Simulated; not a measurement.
## A crystal of composition BrF5 at more than one level of theory

Plane-wave PAW calculations, scalar-relativistic unless spin-orbit coupling is named; Γ-centred meshes, relaxations with the symmetry kept. Pressure is positive in compression. No spin polarisation at the first level.

Cutoff 420 eV; k points 4×4×4 on the computed 12-atom cell (Γ-centred); Gaussian smearing, width 0.02 eV; no spin polarisation.

Structure relaxed with PBE+D3(BJ):

```cif
data_structure
_symmetry_space_group_name_H-M 'Cmc2_1'
_symmetry_Int_Tables_number 36
_cell_length_a 6.9080
_cell_length_b 7.6773
_cell_length_c 7.6067
_cell_angle_alpha 90.000
_cell_angle_beta 90.000
_cell_angle_gamma 90.000
_cell_volume 403.42
loop_
_atom_site_label
_atom_site_type_symbol
_atom_site_symmetry_multiplicity
_atom_site_Wyckoff_symbol
_atom_site_fract_x
_atom_site_fract_y
_atom_site_fract_z
_atom_site_occupancy
Br1 Br 4 a 0.50000 0.32983 0.24383 1
F1 F 8 b 0.26229 0.81861 0.25586 1
F2 F 4 a 0.50000 0.82002 0.91611 1
F3 F 4 a 0.50000 0.85511 0.59830 1
F4 F 4 a 0.50000 0.50200 0.92004 1
```

What changes with r2SCAN (relaxed anew)?

| level | cell | cutoff (eV) | k mesh | primitive cell | V (Å³/atom) | P (GPa; residual where relaxed) | gap on mesh (eV) |
| --- | --- | --- | --- | --- | --- | --- | --- |
| PBE+D3(BJ) | relaxed | 420 | 4×4×4 | a = 5.16 Å, b = 5.16 Å, c = 7.61 Å, α = 90.00°, β = 90.00°, γ = 96.04° | 16.8 | 0.00 | 3.45 |
| r2SCAN | relaxed | 500 | 4×4×4 | a = 4.86 Å, b = 4.86 Å, c = 7.90 Å, α = 90.00°, β = 90.00°, γ = 96.23° | 15.4 | 0.00 | 4.26 |

Cost: 2 runs of about 4.7 core-minutes in all, on Intel Xeon Platinum 8581C (Emerald Rapids) (shared hosts).